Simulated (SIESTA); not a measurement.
Crystal: AgI (Iodargyrite).

```
I Ag
1.0
     4.59000    0.00000    0.00000
    -2.29500    3.97506    0.00000
     0.00000    0.00000    7.52000
I Ag
2 2
Direct
  0.33333 0.66667 0.50000
  0.66667 0.33333 0.00000
  0.33333 0.66667 0.13000
  0.66667 0.33333 0.63000
```

Base run:

| Property | Result |
| --- | --- |
| Program | SIESTA 5.4.2 |
| Functional | PBEsol |
| Potentials or basis | PseudoDojo 0.4 standard (PBEsol files) |
| Basis | DZP (energy shift 0.003 Ry; two zetas on semicore shells) |
| Grid cutoff | 800 Ry |
| Energy shift | 0.003 Ry |
| k mesh | 7 × 7 × 4 |
| Occupations | fermi-dirac, width 0.05 eV |
| Spin | no spin polarisation |

Its results: band gap on the k mesh 1.63 eV, direct; pressure -0.2 GPa; largest force 0.102 eV/Å.

Problem. The run is repeated on the same cell with these changes: functional from PBEsol to PBE; potentials or basis from PseudoDojo 0.4 standard (PBEsol files) to PseudoDojo 0.4 standard (PBE files). What comes out?

Solution. Band gap on the k mesh 1.78 eV, direct; pressure 2.3 GPa; largest force 0.105 eV/Å.

Caveats: short orbitals over semicore shells can move pressures by several GPa; spin-orbit coupling is left out, which moves the levels of the heavy elements; the basis of atomic orbitals isn't converged, which shifts pressures, moduli and gaps; the basis holds too few empty states to meet the f-sum rule, so the spectrum is short of weight at high energy (some runs); an odd mesh through Γ misses points on the zone boundary, where band edges often lie (some runs).

Of two timed runs behind this (inputs of 4 atoms), the shorter took 74 s of wall time and the longer 1.7 min, on one thread of Intel Xeon Platinum 8259CL (Skylake/Cascade Lake). Of these: PBEsol band structure, 74 s. Launch command: `siesta < AgI.fdf > AgI.out 2>&1`. The hosts were shared, so the times are rough.
